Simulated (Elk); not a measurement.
PrO: computed DOS

```xyz
2
Lattice="0.0000 2.5394 2.5394 2.5394 0.0000 2.5394 2.5394 2.5394 0.0000" Properties=species:S:1:pos:R:3 pbc="T T T"
Pr    0.0000    0.0000    0.0000
O     2.5394    2.5394    2.5394
```

Conventional cell: a = 5.079 Å, b = 5.079 Å, c = 5.079 Å, α = 90.00°, β = 90.00°, γ = 90.00°. Pr (atom 1) has 6 O at 2.54 Å as nearest neighbours. Around O (atom 2) lie 6 Pr at 2.54 Å.

The cell is the one relaxed in the Materials Project (mp-11344), not relaxed further here; entries there can be hypothetical.

Semilocal functionals without a Hubbard term describe localised f shells poorly; where the shell is localised, the real material differs.

Runs of this kind can end on a higher state of the open shell or of the magnetic order, so this needn't be the ground state of the method.

No spin–orbit coupling, which matters for the heavy atoms here.

All numbers below come from Elk 11.2.3 with local patches, DFT, PBE, all-electron APW+lo, Dirac cores, scalar-relativistic bands.

Settings: a Γ-centred 11×11×11 k mesh, Fermi–Dirac smearing of 0.0544 eV, R·Kmax = 8 on the mean sphere radius, lmax = 10, spin-polarised from start moments Pr1 up, ending with a cell moment of 2.42 μB; no run of a second program bears this one out, and levels, gaps and moments can depend on Elk's basis and start.

States per eV and cell, averaged over 0.6 eV, from -6.7 to 5.9 eV, with energies (bin centres) from the Fermi level; empty bins are left out. The partial columns, the largest 4 alone, are parts inside the muffin-tin spheres by angular momentum, or the part between the spheres (interstitial), summed over atoms of an element and both spins.

```csv
E (eV),spin-up,spin-down,Pr f,interstitial,O p,Pr d
-6.5,0.07,0.02,0.00,0.03,0.04,0.01
-5.9,0.88,0.70,0.02,0.49,0.88,0.12
-5.3,1.63,1.70,0.05,0.89,2.01,0.26
-4.8,1.78,1.73,0.10,0.82,2.24,0.18
-4.2,0.82,1.02,0.05,0.40,1.20,0.05
-3.6,0.01,0.02,0.00,0.01,0.02,0.00
-1.9,0.09,0.00,0.01,0.05,0.00,0.04
-1.3,0.27,0.06,0.06,0.14,0.01,0.11
-0.7,1.10,0.19,0.72,0.33,0.02,0.23
-0.1,4.86,0.39,4.51,0.45,0.04,0.23
0.5,4.98,0.81,5.07,0.40,0.07,0.22
1.0,1.57,1.55,2.52,0.30,0.08,0.20
1.6,0.97,7.37,7.15,0.57,0.16,0.41
2.2,0.46,3.04,2.59,0.36,0.18,0.33
2.8,0.90,0.74,0.38,0.49,0.17,0.50
3.3,0.89,0.81,0.19,0.58,0.15,0.67
3.9,0.72,1.02,0.13,0.56,0.12,0.82
4.5,1.16,0.75,0.06,0.55,0.11,1.06
5.1,0.81,1.18,0.05,0.56,0.13,1.12
5.7,0.67,0.78,0.04,0.38,0.09,0.86
```

Q: Which of the resolved shells contributes most within 0.3 eV of the Fermi level?

A: Pr f, with 87 % of all states there; Pr d follows with 4 %.

Q: Where is the centre of the filled Pr f states between -15 eV and the top of the filled states?

A: -0.56 eV from the Fermi level.

Cost: the Elk run behind this (2 atoms in its input) took 5.1 min of wall time on one thread (processor not recorded).
